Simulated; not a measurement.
The system is LuH2.

```
Lu H
1.0
     0.00000    2.51650    2.51650
     2.51650    0.00000    2.51650
     2.51650    2.51650    0.00000
Lu H
1 2
Direct
  0.00000 0.00000 0.00000
  0.75000 0.75000 0.75000
  0.25000 0.25000 0.25000
```

Program: an electronic-structure code. Alike in all runs: potentials or basis built-in PAW; cell as given. Hardware: 2 threads of AMD EPYC 9R45 96-Core Processor (Zen 5) (shared host).

Q: Order these runs on this cell by their wall time, lowest first.
A. task band structure; level r2SCAN; spin off; k mesh 9 × 9 × 9; cutoff (eV) 500; smearing fermi-dirac 0.05 eV; points for each segment of the path 14
B. task single point; level PBE; spin off; k mesh 9 × 9 × 9; cutoff (eV) 420; smearing gaussian 0.012 eV
C. task band structure; level r2SCAN; spin SOC, no magnetisation; k mesh 7 × 7 × 7; cutoff (eV) 500; smearing fermi-dirac 0.05 eV; points for each segment of the path 14

A: B (0.34 s), A (1.3 s), C (8.6 s).
